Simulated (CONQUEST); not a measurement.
# HgS: single point with PBE

HgS:

```xyz
4
Lattice="4.1378 0.0000 0.0000 0.0000 4.1378 0.0000 0.0000 0.0000 5.8517" Properties=species:S:1:pos:R:3 pbc="T T T"
Hg    0.0000    0.0000    0.0000
Hg    2.0689    2.0689    2.9259
S     0.0000    2.0689    1.4629
S     2.0689    0.0000    4.3888
```

Measurements of this composition are mostly on another form, of space group No. 152.

| Item | Value |
| --- | --- |
| Program | CONQUEST 1.3 |
| Task | single point |
| Functional | PBE |
| Potentials or basis | PseudoDojo NC PBE, SZP, grid cutoff 120 Ha |
| k mesh | 6 × 6 × 4 |
| Occupations | fermi-dirac, width 0.05 eV |
| Spin | no spin polarisation |
| Solver | diagonalisation |
| SCF tolerance | 1e-06 |

```
Pressure               : 6.4 GPa
Band gap on the k mesh : none (metal or under the smearing width)
Mulliken charges       : Hg +0.45; S -0.45 e
```

Run time: 12 s on 1 thread of Intel(R) Xeon(R) 6975P-C (Granite Rapids), with other jobs on the host, peak memory 0.34 GiB.

Caveat: the atomic basis is small; Mulliken charges move with the basis; the basis of atomic orbitals isn't converged, which shifts pressures, moduli and gaps. The run has no spin-orbit coupling, so splittings on Hg are missing.
